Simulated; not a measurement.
# TiPt: pressure up to the limit of the methods

Aim: compress TiPt step by step, far beyond the usual range, and follow pressure and electronic structure. Methods of the runs shown: LAPW and crystal datasets. Companion runs by PAW are cited. Its runs: the reference run (LAPW); volume scaled by 1 (crystal datasets); volume scaled by 0.75 (LAPW); volume scaled by 0.7 (LAPW); volume scaled by 0.5 (LAPW and crystal datasets).

Program: an electronic-structure code. Level of theory: DFT PBE, with the methods named in each step. These are calculated values, not measurements.

1 further run of the same task is left out (for a known fault of the program).

**1. The system as given**

The structure is cubic, space group Pm-3m (No. 221). Conventional cell: a = 3.179 Å, b = 3.179 Å, c = 3.179 Å, α = 90.00°, β = 90.00°, γ = 90.00°. Ti (site symmetry m-3m) has 8 Pt at 2.75 Å as nearest neighbours. Pt (site symmetry m-3m) has 8 Ti at 2.75 Å as nearest neighbours.

Structure file:

```cif
data_structure
_symmetry_space_group_name_H-M 'P 1'
_symmetry_Int_Tables_number 1
_cell_length_a 3.1793
_cell_length_b 3.1793
_cell_length_c 3.1793
_cell_angle_alpha 90.000
_cell_angle_beta 90.000
_cell_angle_gamma 90.000
_cell_volume 32.14
loop_
_atom_site_label
_atom_site_type_symbol
_atom_site_fract_x
_atom_site_fract_y
_atom_site_fract_z
_atom_site_occupancy
Ti1 Ti 0.50000 0.50000 0.50000 1
Pt1 Pt 0.00000 0.00000 0.00000 1
```

Whether this phase is the stable one at these pressures isn't tested.

Atoms are numbered in the order of the input: Ti1, Pt2.

**2. The reference volume, LAPW**

The input, input.yaml:

```yaml
crystal:
  lattice:
    - [3.179305, 0.0, 0.0]
    - [0.0, 3.179305, 0.0]
    - [0.0, 0.0, 3.179305]
  atoms:
    - { symbol: Ti, position: [0.5, 0.5, 0.5] }
    - { symbol: Pt, position: [0.0, 0.0, 0.0] }
kpoints:
  mp_grid: { grid: [11, 11, 11] }
  band_path:
    path:
      - [0.0, 0.0, 0.0]
      - [0.0, 0.5, 0.0]
      - [0.5, 0.5, 0.0]
      - [0.0, 0.0, 0.0]
      - [0.5, 0.5, 0.5]
      - [0.0, 0.5, 0.0]
      - [0.5, 0.5, 0.5]
      - [0.5, 0.5, 0.0]
    npoints: 14
scf:
  occupations: { method: fermi_dirac, width: 0.05 }
hamiltonian:
  xc: pbe
  pseudopotentials: { kind: all_electron, lapw: { basis_error: 0.001 } }
output:
  forces: true
  stress: true
  eigenvalues: true
  populations: true
```

Run with:

```console
$ dft run input.yaml --threads 1 --pin off --max-ram 2048MiB --backend cpu --events-out ev --progress --plain --runs-dir out
```

Standard output:

```text
Ti: projections on atomic orbitals take those of the free atom 1s2 2s2 2p6 3s2 3p6 3d2 4s2, of charge +0.00 (hamiltonian.pseudopotentials.projection_atoms)
Pt: projections on atomic orbitals take those of the free atom 1s2 2s2 2p6 3s2 3p6 3d10 4s2 4p6 4d10 4f14 5s2 5p6 5d9 6s1, of charge +0.00 (hamiltonian.pseudopotentials.projection_atoms)
LAPW: plane waves up to 8.211 Å⁻¹, error target 1.0e-3 eV per atom; small_component_spin mean_spin; Ti in spheres of 1.336 Å, 12 of its electrons in bands, Dirac shells []; Pt in spheres of 1.417 Å, 42 of its electrons in bands, Dirac shells []
Engine: dft
Pseudopotentials: kind: all_electron
Pseudopotential: Ti, LAPW, valence charge 12, Koelling and Harmon's equation, gaussian nucleus
Pseudopotential: Pt, LAPW, valence charge 42, Koelling and Harmon's equation, gaussian nucleus
Functional definition: PBE
  parameter kappa = 0.804
  parameter beta = 0.06672455060314922
  exchange = pbe_x(kappa = kappa, mu = beta*pi^2/3)
  correlation = pbe_c(beta = beta)
Crystal: 2 atoms, lattice volume = 32.136 Å³
Basis set: ecut = 256.84802459867075 eV, 305 PW (Γ), exchange–correlation at level 2
Bands: 33, of which v1, the nominal top of the filled ones, is band 27 counted from 1 (26 counted from 0)
Symmetry: 48 space group operations
Space group: Pm-3m (ITA 221), of the structure as read, at distance tolerance 3.2e-5 Å
k-points: 56 of 1331
Non-local potential: Ti, projectors of the file, none
Non-local potential: Pt, projectors of the file, none
Initial density: superposition of atomic densities (chi_scale 0.1, normalization cell, long waves kept (reshape's long-wave potential 0.00 eV rms))
Initial wavefunctions: plane waves of lowest kinetic energy (no species holds an atomic orbital)
Functional: x = pbe(κ = 0.804, μ = 0.2195149727645171), c = pbe(β = 0.06672455060314922)
iter 1 solved again at ethr=1.57e-3 eV; its pass at ethr=1.00e-1 eV (dr2=8.47e-1 eV) is discarded
SCF iter   1: F=—  HF=-524193.197065 eV  |F-HF|=—  |Δ(HF+E_count)|=         —  Δρ=4.65e-2  dr2=8.47e-1  ethr=1.57e-3  ⟨swp⟩=2.0  Hψ=11931  notcnv=0
preconditioner: auto → Kerker (q_TF=auto, 2.975 Å⁻¹)  [metal: Δε(μ)=0.010 eV  Ē_g=6.389 eV  σ=0.050 eV  W_gap=0.05  n_scr=18 (ndim 8)  ℏωp=24.5 eV  f_vac=0.000  D(μ)=2.90/eV (n_scr^D=32)]
SCF iter   2: F=—  HF=-524193.269852 eV  |F-HF|=—  |Δ(HF+E_count)|=   7.28e-2  Δρ=5.54e-2  dr2=1.85e0  ethr=1.57e-3  ⟨swp⟩=2.8  Hψ=5568  notcnv=0
iter 3 solved again at ethr=5.26e-5 eV; its pass at ethr=1.57e-3 eV (dr2=2.84e-2 eV) is discarded
SCF iter   3: F=—  HF=-524192.237071 eV  |F-HF|=—  |Δ(HF+E_count)|=    1.03e0  Δρ=1.01e-2  dr2=2.84e-2  ethr=5.26e-5  ⟨swp⟩=2.0  Hψ=9348  notcnv=0
SCF iter   4: F=—  HF=-524192.228899 eV  |F-HF|=—  |Δ(HF+E_count)|=   8.17e-3  Δρ=6.22e-3  dr2=1.18e-2  ethr=5.26e-5  ⟨swp⟩=2.0  Hψ=5491  notcnv=0
SCF iter   5: F=—  HF=-524192.228907 eV  |F-HF|=—  |Δ(HF+E_count)|=   8.45e-6  Δρ=2.46e-3  dr2=2.73e-3  ethr=2.19e-5  ⟨swp⟩=2.0  Hψ=5491  notcnv=0
SCF iter   6: F=—  HF=-524192.228988 eV  |F-HF|=—  |Δ(HF+E_count)|=   8.08e-5  Δρ=9.47e-4  dr2=3.13e-4  ethr=5.05e-6  ⟨swp⟩=2.0  Hψ=5491  notcnv=0
SCF iter   7: F=—  HF=-524192.228896 eV  |F-HF|=—  |Δ(HF+E_count)|=   9.22e-5  Δρ=2.83e-4  dr2=2.60e-5  ethr=5.79e-7  ⟨swp⟩=2.0  Hψ=5495  notcnv=0
SCF iter   8: F=—  HF=-524192.228894 eV  |F-HF|=—  |Δ(HF+E_count)|=   1.96e-6  Δρ=6.54e-5  dr2=1.27e-6  ethr=4.82e-8  ⟨swp⟩=2.0  Hψ=5492  notcnv=0
SCF iter   9: F=—  HF=-524192.228894 eV  |F-HF|=—  |Δ(HF+E_count)|=   8.19e-8  Δρ=1.30e-5  dr2=6.42e-8  ethr=2.35e-9  ⟨swp⟩=2.0  Hψ=5492  notcnv=0
SCF iter  10: F=-524192.228894 eV  HF=-524192.228894 eV  |F-HF|=9.14e-9  |Δ(HF+E_count)|=  4.66e-10  Δρ=3.50e-6  dr2=3.14e-9  ethr=1.19e-10  ⟨swp⟩=2.0  Hψ=5492  notcnv=0
SCF 1 converged in 10 iterations: F = -524192.228894 eV  dr2 = 3.14e-9
NSCF: frozen V_eff on 99 k-points
SCF converged after 10 iterations
Free energy (F): -524192.228894 eV
Harris-Foulkes:  -524192.228894 eV  (|F-HF|=9.14e-9)
Internal energy: -524192.202436 eV  (E = F + TS)
E sigma→0 (E₀):  -524192.215665 eV
Entropy (-TS):   -0.026457 eV (-13.229 meV/atom)
Fermi energy:    21.441769 eV
--- Per-component energies (eV) ---
  E_band       = -3706.147232
  E_kinetic    = 592349.217050
  E_xc         = -10841.892342
  E_electrostatic = -1105699.527144  (all electrons and nuclei)
  E_smearing   = -0.026457  (= −TS)
  E_closure    = 0.000000  (closes the sum)
  E_atoms      = -524177.838881  (free atoms, spherical and without spin; not in F)
  Σ components = -524192.228894   (vs F -524192.228894, Δ=0.00e0)
  Basis errors (estimates in eV, not in F): energy 2.1e-4 per atom: plane waves 1.7e-4 (9.0e-5 summed), levels above the bands 7.8e-65, relativity 4.5e-8, radial functions 3.6e-5, core shells 2.5e-7; eigenvalues (radial functions only) 1.3e-6; not estimated: angular momenta, meshes, grids; target (lapw.basis_error) 1.0e-3; muffin-tin radii Ti 1.336 Å, Pt 1.417 Å
--- Forces (eV/Å), atoms counted from 1 ---
  atom   1  Ti    -0.00000000     0.00000000    -0.00000000
  atom   2  Pt    -0.00000000     0.00000000     0.00000000
  max |Σ_I F_I| component: 1.12e-29 eV/Å
--- Stress (GPa, compression-positive) ---
       -0.030975       0.000000       0.000000
        0.000000      -0.030975      -0.000000
        0.000000      -0.000000      -0.030975
  P = ⅓ Tr σ = -0.0310 GPa (-0.310 kbar)
--- Band table (eV; the first three rows and the last of 56) ---
  k-point 0: bands = ["-282.1919", "-282.1919", "-282.1919", "-282.1777", "-282.1777", "-77.3826", "-45.9327", "-45.9220", "-45.9220", "-45.9220", "-45.9137", "-45.9137", "-45.9137", "-36.1670", "-31.5756", "-31.5756", "-31.5756", "-12.3294", "-12.3294", "-12.3294", "12.7491", "15.7862", "15.7862", "18.4323", "18.4323", "18.4323", "22.0733", "22.0733", "23.6625", "23.6625", "23.6625", "28.9230", "28.9230"]
  k-point 1: bands = ["-282.1919", "-282.1919", "-282.1919", "-282.1777", "-282.1777", "-77.3825", "-45.9327", "-45.9220", "-45.9220", "-45.9220", "-45.9137", "-45.9137", "-45.9137", "-36.1663", "-31.5792", "-31.5753", "-31.5753", "-12.3428", "-12.3289", "-12.3289", "12.9065", "15.8478", "15.8880", "18.3978", "18.3978", "18.4699", "21.9575", "22.1112", "23.4101", "23.4101", "23.5990", "28.2173", "29.3749"]
  k-point 2: bands = ["-282.1919", "-282.1919", "-282.1919", "-282.1777", "-282.1777", "-77.3822", "-45.9327", "-45.9220", "-45.9220", "-45.9220", "-45.9138", "-45.9137", "-45.9137", "-36.1643", "-31.5888", "-31.5742", "-31.5742", "-12.3788", "-12.3275", "-12.3275", "13.3586", "16.0239", "16.1752", "18.3071", "18.3071", "18.5752", "21.6377", "22.1835", "22.8572", "22.8572", "23.4248", "26.7197", "30.5191"]
  k-point 55: bands = ["-282.1919", "-282.1919", "-282.1919", "-282.1777", "-282.1777", "-77.3787", "-45.9328", "-45.9219", "-45.9219", "-45.9219", "-45.9139", "-45.9139", "-45.9139", "-36.1267", "-31.6174", "-31.6173", "-31.6173", "-12.4574", "-12.4574", "-12.4567", "16.6340", "16.7005", "16.7005", "19.2103", "19.2103", "19.2951", "20.2734", "20.2734", "23.6025", "23.6025", "25.5898", "28.6950", "29.3472"]
--- Löwdin populations: 2 sites ---
  site symbol       q [e]
     0     Ti     21.7117
     1     Pt     77.9961
  spilling = 0.002922 (of n_electrons = 100.000000)
```

Run time: 13 s. Hardware: 1 thread of AMD EPYC 9R45 (Zen 5), shared host; peak memory 0.44 GiB.

This run gives: pressure -0.03 GPa; no gap.

Levels at the path's labelled points, in eV from the Fermi level:

```tsv
point	band 24	band 25	band 26	band 27	band 28	band 29	band 30
Γ	-3.01	-3.01	-3.01	0.63	0.63	2.22	2.22
X	-3.42	-3.42	-2.46	-1.04	-0.73	0.16	0.16
M	-4.21	-1.51	-0.88	0.03	0.03	1.03	2.15
Γ	-3.01	-3.01	-3.01	0.63	0.63	2.22	2.22
R	-1.97	-1.97	-1.97	-1.44	-1.44	2.21	2.21
X	-3.42	-3.42	-2.46	-1.04	-0.73	0.16	0.16
R	-1.97	-1.97	-1.97	-1.44	-1.44	2.21	2.21
M	-4.21	-1.51	-0.88	0.03	0.03	1.03	2.15
```

**3. Volume scaled by 1, crystal datasets**

The input, input.yaml:

```yaml
crystal:
  lattice:
    - [3.179305, 0.0, 0.0]
    - [0.0, 3.179305, 0.0]
    - [0.0, 0.0, 3.179305]
  atoms:
    - { symbol: Ti, position: [0.5, 0.5, 0.5] }
    - { symbol: Pt, position: [0.0, 0.0, 0.0] }
kpoints:
  mp_grid: { grid: [11, 11, 11] }
scf:
  occupations: { method: fermi_dirac, width: 0.05 }
hamiltonian:
  xc: pbe
  pseudopotentials: { kind: all_electron, datasets: crystal }
output:
  forces: true
  stress: true
  eigenvalues: true
  efg: { contact_densities: true }
```

Run with:

```console
$ dft run input.yaml --threads 1 --pin off --max-ram 2048MiB --backend cpu --events-out ev --progress --plain --runs-dir out
```

Standard output, shortened:

```text
[...]
band count auto-derived: 13 (N_el = 14.0; filled up to band 7; 11 by the electrons, moments and atoms)
Pt: output.efg is read without spin–orbit coupling, which moves field gradients at and beside such atoms by some per cent and up to a factor of two; PAW files take it under magnetization.noncollinear and magnetization.spin_orbit
[...]
Pseudopotentials: kind: all_electron
Pseudopotential: Ti, paw, valence charge 12, recommended cutoff 260 eV (normal), Koelling and Harmon's equation, gaussian nucleus
Pseudopotential: Pt, paw, valence charge 18, recommended cutoff 260 eV (normal), Koelling and Harmon's equation, gaussian nucleus
Functional definition: PBE
[...]
Crystal: 2 atoms, lattice volume = 32.136 Å³
Basis set: ecut = 260 eV, 305 PW (Γ), exchange–correlation on 36×36×36 points (8 copies of the dense FFT grid, shifted against one another)
[...]
  atom   1  Ti     0.00000000     0.00000000     0.00000000
  atom   2  Pt    -0.00000000    -0.00000000     0.00000000
[...]
--- Stress (GPa, compression-positive) ---
       -0.028884       0.000000       0.000000
        0.000000      -0.028884       0.000000
        0.000000       0.000000      -0.028884
  P = ⅓ Tr σ = -0.0289 GPa (-0.289 kbar)
  It holds what live shells' own plane waves past their cutoff add
--- PAW observables at the nuclei: V_zz in 10²¹ V/m², potentials from the cell's mean, atoms counted from 1 ---
  atom   1  Ti V_zz =    -0.000000   η = 0.0000   by run symmetry: forbidden
            electrostatic potential = -2537.876750 V   contact ρ = 56835.171076 e/Å³
  atom   2  Pt V_zz =    -0.000000   η = 0.0000   by run symmetry: forbidden
            electrostatic potential = -16121.496491 V   contact ρ = 12077789.655349 e/Å³
--- Band table (eV; the first three rows and the last of 56) ---
  k-point 0: bands = ["12.7491", "15.7861", "15.7861", "18.4324", "18.4324", "18.4324", "22.0732", "22.0732", "23.6624", "23.6624", "23.6624"]
[...]
```

Run time: 5.1 s. Hardware: 1 thread of AMD EPYC 9R45 (Zen 5), shared host; peak memory 0.54 GiB.

This run gives: pressure -0.03 GPa; no gap.

(Continued in part 2 of 2.)
